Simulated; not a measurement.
# GeS2: the cost of one run

Computed with an electronic-structure code (DFT PBE+D3(BJ), scalar-relativistic, plane waves, PAW, unless a step's input says otherwise).

## 1. The starting structure

Symmetry: P4_2/nmc, No. 137, tetragonal system. The conventional cell has a = 3.487 Å, b = 3.487 Å, c = 11.380 Å, α = 90.00°, β = 90.00°, γ = 90.00°. Around Ge (site symmetry -4m2) lie 4 S at 2.24 Å. S (site symmetry 2mm) is surrounded by 2 Ge at 2.24 Å.

Structure file:

```cif
data_structure
_symmetry_space_group_name_H-M 'P 1'
_symmetry_Int_Tables_number 1
_cell_length_a 3.4873
_cell_length_b 3.4873
_cell_length_c 11.3804
_cell_angle_alpha 90.000
_cell_angle_beta 90.000
_cell_angle_gamma 90.000
_cell_volume 138.40
loop_
_atom_site_label
_atom_site_type_symbol
_atom_site_fract_x
_atom_site_fract_y
_atom_site_fract_z
_atom_site_occupancy
Ge1 Ge 0.00000 0.00000 0.50000 1
Ge2 Ge 0.50000 0.50000 0.00000 1
S1 S 0.00000 0.50000 0.87654 1
S2 S 0.00000 0.50000 0.37654 1
S3 S 0.50000 0.00000 0.62346 1
S4 S 0.50000 0.00000 0.12346 1
```

The structure comes from the Materials Project (structure only).

(A quick probe on a coarse mesh, which set the mesh and smearing, is not shown.)

## 3. The relaxation

Input file input.yaml:

```yaml
crystal:
  lattice:
    - [3.48734955, 0.0, 0.0]
    - [0.0, 3.48734955, 0.0]
    - [0.0, 0.0, 11.38042621]
  atoms:
    - { symbol: Ge, position: [0.0, 0.0, 0.5] }
    - { symbol: Ge, position: [0.5, 0.5, 0.0] }
    - { symbol: S, position: [0.0, 0.5, 0.87654366] }
    - { symbol: S, position: [0.0, 0.5, 0.37654366] }
    - { symbol: S, position: [0.5, 0.0, 0.62345634] }
    - { symbol: S, position: [0.5, 0.0, 0.12345634] }
basis:
  ecutwfc: 420
kpoints:
  mp_grid: { grid: [8, 8, 4] }
hamiltonian:
  xc: pbe
  dispersion: d3bj
scf:
  occupations: { method: gaussian, width: 0.02 }
output:
  forces: true
  stress: true
  eigenvalues: true
relax:
  adjacent_minimum: "off"
  f_tol: 0.005
  max_steps: 80
  cell: { stress_tol: 0.05 }
```

Run with:

```console
$ dft run input.yaml --threads 4 --pin off --max-ram 6144MiB --backend cpu --events-out ev --progress --plain --runs-dir out
```

What time and memory should one allow on 4 threads of an x86-64 CPU, shared host?

About 18 s, with a peak of 0.58 GiB.
